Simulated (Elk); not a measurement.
Here is an Elk 11.2.3 (patched build) calculation.

The input elk.in:

```
tasks
  0
  21

xctype
  100 208 12

rgkmax
  8.0

gmaxvr
  14.0

lmaxapw
  10

lmaxo
  10

nrmtscf
  1.5

nempty
  8

epsengy
  1e-05

maxscl
  120

stype
  3

swidth
  0.001837466

mixtype
  1

beta0
  0.15

metagga
  .true.

plot1d
  8 80
  0.0 0.0 0.0
  0.5 0.0 0.0
  0.3333333333 0.3333333333 0.0
  0.0 0.0 0.0
  0.0 0.0 0.5
  0.5 0.0 0.5
  0.3333333333 0.3333333333 0.5
  0.0 0.0 0.5

sppath
  './'

avec
  6.44774553722 0.00000000000 0.00000000000
  -3.22387276861 5.58391143235 0.00000000000
  0.00000000000 0.00000000000 10.76199027974

atoms
  2
  'Ti.in'
  1
  0.0000000000 0.0000000000 0.0000000000   0.000 0.000 0.000
  'S.in'
  2
  0.6666666667 0.3333333333 0.7500000000   0.000 0.000 0.000
  0.3333333333 0.6666666667 0.2500000000   0.000 0.000 0.000

ngridk
  9 9 5
```

Contents of Ti.in:

```
 'Ti'                                       : spsymb
 'titanium'                                 : spname
  -22.0000                                  : spzn
   87256.20317                              : spmass
  0.426401E-06    2.2400    49.1981    500    : rminsp, rmt, rmaxsp, nrmt
   9                                        : nstsp
   1   0   1   2.00000  T                   : nsp, lsp, ksp, occsp, spcore
   2   0   1   2.00000  T
   2   1   1   2.00000  T
   2   1   2   4.00000  T
   3   0   1   2.00000  F
   3   1   1   2.00000  F
   3   1   2   4.00000  F
   3   2   2   2.00000  F
   4   0   1   2.00000  F
   1                                        : apword
    0.1500   0  F                           : apwe0, apwdm, apwve
   0                                        : nlx
   5                                        : nlorb
   0   2                                    : lorbl, lorbord
    0.1500   0  F                           : lorbe0, lorbdm, lorbve
    0.1500   1  F
   1   2                                    : lorbl, lorbord
    0.1500   0  F                           : lorbe0, lorbdm, lorbve
    0.1500   1  F
   2   2                                    : lorbl, lorbord
    0.1500   0  F                           : lorbe0, lorbdm, lorbve
    0.1500   1  F
   0   2                                    : lorbl, lorbord
    0.1500   0  F                           : lorbe0, lorbdm, lorbve
   -2.2872   0  T
   1   2                                    : lorbl, lorbord
    0.1500   0  F                           : lorbe0, lorbdm, lorbve
   -1.4164   0  T
```

S.in

```
 'S'                                        : spsymb
 'sulphur'                                  : spname
  -16.0000                                  : spzn
   58450.91931                              : spmass
  0.500000E-06    2.0500    35.5775    400    : rminsp, rmt, rmaxsp, nrmt
   7                                        : nstsp
   1   0   1   2.00000  T                   : nsp, lsp, ksp, occsp, spcore
   2   0   1   2.00000  T
   2   1   1   2.00000  T
   2   1   2   4.00000  T
   3   0   1   2.00000  F
   3   1   1   2.00000  F
   3   1   2   2.00000  F
   1                                        : apword
    0.1500   0  F                           : apwe0, apwdm, apwve
   0                                        : nlx
  4    : nlorb
   0   2                                    : lorbl, lorbord
    0.1500   0  F                           : lorbe0, lorbdm, lorbve
    0.1500   1  F
   1   2                                    : lorbl, lorbord
    0.1500   0  F                           : lorbe0, lorbdm, lorbve
    0.1500   1  F
   0   2                                    : lorbl, lorbord
    0.1500   0  F                           : lorbe0, lorbdm, lorbve
   -0.6346   0  T
   2   2
    0.3000   0  F
    0.3000   1  F
```

Potentials or basis: APW+lo.

Launch:

```bash
$ OMP_NUM_THREADS=8 elk
```

(1) Predict the band gap along the path.

(2) Estimate the band gap on the k mesh.

Results:

(1) 0.34 eV, indirect (least direct gap 0.78 eV).

(2) 0.37 eV, indirect (least direct gap 0.78 eV).

Caveat: this is a model potential without an energy functional, so only levels have meaning; some core charge leaks from the spheres.

Timing: the TB-mBJ band structure behind this (3 atoms in its input) took 3.1 min of wall time on 8 threads of Arm Neoverse V1. The host was shared with other jobs, which can slow a run.
